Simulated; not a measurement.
## TeO2, one structure, two calculations

Cell: a structure deposited in the COD, its atoms then relaxed with PBE in this cell.

Space group P4_12_12 (No. 92); a = 4.7960, c = 7.6260 Å.

```
site  Wyckoff  site symmetry       x       y       z
  Te       4a            ..2  0.0197  0.0197  0.0000
   O       8b              1  0.1363  0.2538  0.1905
```

One atom of each set is listed.

First run. Method: Kohn–Sham DFT, PBE, plane waves and PAW, scalar-relativistic, 420 eV cutoff, Γ-centred 5×5×3 k-points, Fermi–Dirac smearing 0.02 eV.

```tsv
site	V_zz (10²¹ V/m²)	η
Te	-42.6	0.31
O	12.24	0.50
```

Second run. The same atoms and settings, except that spin–orbit coupling is included (fully relativistic PAW files).

Problem. Given the first result, estimate the second.

Solution. 

```tsv
site	V_zz	η	change of V_zz
Te	-42.8	0.31	-0.18
O	12.33	0.49	+0.09
```

The largest change of V_zz is on Te, from -42.6 to -42.8. In per cent, |V_zz| changes by 0 on Te, +1 on O (all sites that start above 0.5).

Run times: of two timed runs behind this (inputs of 12 atoms), the shorter needed 41 s of wall time and the longer 2.2 min, on one thread of Arm Neoverse V2. The hosts were shared, and the program was a development build.
